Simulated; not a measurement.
## A run on TaO₂ that went wrong

Intended: TaO₂, PBE, plane waves and PAW. The input:

```yaml
crystal:
  lattice:
    - [5.007146, 0.0, 0.0]
    - [0.0, 5.007146, 0.0]
    - [0.0, 0.0, 2.876101]
  atoms:
    - { symbol: Ta, position: [0.0, 0.0, 0.5] }
    - { symbol: Ta, position: [0.5, 0.5, 0.0] }
    - { symbol: O, position: [0.714724, 0.285276, 0.5] }
    - { symbol: O, position: [0.285276, 0.714724, 0.5] }
    - { symbol: O, position: [0.214724, 0.214724, 0.0] }
    - { symbol: O, position: [0.785276, 0.785276, 0.0], spin: 2.0 }
basis:
  ecutwfc: 420
kpoints:
  mp_grid: { grid: [8, 8, 12] }
hamiltonian:
  xc: pbe
scf:
  occupations: { method: gaussian, width: 0.1 }
output:
  forces: true
  stress: true
  eigenvalues: true
  populations: true
magnetization:
  spin_polarized: false
```

Command:

```bash
dft run input.yaml --threads 1 --pin off --max-ram 2560MiB --backend cpu --events-out ev --progress --plain --runs-dir out
```

The program printed:

```text
Error: inconsistent input (magnetization.spin_polarized): false but per-atom `spin:`, `per_species`, `initial_magnetization`, `magnetic_field`, or `spin_locking` is set
```

Task: Why did this happen?

Result: The fault is starting moments without spin polarisation. Moments need two spin channels. The cure is the moments removed, as this run is meant to be without spin (a magnetic crystal would need spin polarisation switched on instead).

Mended input, as a difference:

```diff
 crystal:
   atoms:
-    - { symbol: O, position: [0.785276, 0.785276, 0.0], spin: 2.0 }
+    - { symbol: O, position: [0.785276, 0.785276, 0.0] }
-magnetization:
-  spin_polarized: false
```

With the mended input the run converges and gives a pressure of -1.12 GPa, a largest force of 0.078 eV/Å, no gap.

The mended run took 24 s on 1 thread of Intel(R) Xeon(R) Processor @ 2.50GHz (Skylake/Cascade Lake), on a shared host, peak memory 0.46 GiB.